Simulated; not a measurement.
The system is YbS.

```
Yb S
1.0
     0.00000    2.83850    2.83850
     2.83850    0.00000    2.83850
     2.83850    2.83850    0.00000
Yb S
1 1
Direct
  0.50000 0.50000 0.50000
  0.00000 0.00000 0.00000
```

Base run:

| Property | Result |
| --- | --- |
| Program | unnamed code |
| Functional | PBEsol |
| Potentials or basis | all-electron LAPW, scalar-relativistic |
| Cutoff | 230 eV (chosen from the basis error) |
| Basis error allowed | 0.001 eV/atom |
| k mesh | 8 × 8 × 8 |
| Occupations | fermi-dirac, width 0.05 eV |
| Spin | collinear spin, ferromagnetic start |
| Starting moments | [1.0, 0.0] μB |
| Hubbard terms | Yb f U = 8 eV |

Its results: band gap on the k mesh 1.27 eV, indirect (least direct gap 1.83 eV); pressure -1.8 GPa; net moment 0.00 μB per cell.

Question: The run is repeated on the same cell with these changes: hubbard terms from Yb f U = 8 eV to Yb f U = 2 eV. What comes out?

Answer: Band gap on the k mesh none (metal or under the smearing width); pressure -4.6 GPa; net moment 0.00 μB per cell.

Caveats: the magnetic state may not be the lowest; an open f shell can end in a state above the lowest; U is the effective U less J, on atomic orbitals that reach past the spheres; spin-orbit coupling is left out, which moves the levels of the heavy elements.

A k mesh can miss the band edges.

Of two timed runs behind this (inputs of 2 atoms), the shorter needed 80 s of wall time and the longer 1.7 min, on 2 threads of Arm Neoverse V2. Launch command: `dft run input.yaml --threads 2 --pin off --max-ram 6144MiB --backend cpu --events-out ev --progress --plain --runs-dir out`. The hosts were shared with other jobs. The program was a development build.
